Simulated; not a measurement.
A plane-wave DFT run (scalar-relativistic PAW potentials unless the input names others): input and command.

```yaml
crystal:
  lattice:
    - [2.0435856912, 1.179864749, 9.3180911447]
    - [-2.0435856912, 1.179864749, 9.3180911447]
    - [0.0, -2.3597294979, 9.3180911447]
  atoms:
    - { symbol: In, position: [0.0055478692, 0.0055478692, 0.0055478692] }
    - { symbol: In, position: [0.1066332615, 0.1066332615, 0.1066332615] }
    - { symbol: Se, position: [0.6266729714, 0.6266729714, 0.6266729714] }
    - { symbol: Se, position: [0.8188458978, 0.8188458978, 0.8188458978] }
basis:
  ecutwfc: 420
kpoints:
  mp_grid: { grid: [12, 12, 12] }
hamiltonian:
  xc: pbe
  hubbard: { sites: [{ species: In, l: f, u_eff: 4.0 }] }
scf:
  occupations: { method: fixed }
  max_iter: 50
output:
  forces: true
  eigenvalues: true
  stress: true
```

```bash
dft run input.yaml --threads 2 --pin off --max-ram 7168MiB --backend cpu --events-out ev --progress --plain --runs-dir out
```

What is wrong with this input?

The program refuses it, because of a U on a shell that isn't there (hamiltonian.hubbard: not typed → {"sites": [{"species": "In", "l": "f", "u_eff": 4.0}]}). Without that key it is accepted.

Abridged log:
```
Error: inconsistent input (hamiltonian.hubbard.sites[].l, hamiltonian.hubbard.sites[].shell): the file of In doesn't list 4f, and it can't be added: PBE doesn't bind the shell 4f of the free atom, whose level lies at +1.00 eV. Type an atom or ion with it (hamiltonian.pseudopotentials.projection_atoms), take another file or name another shell
```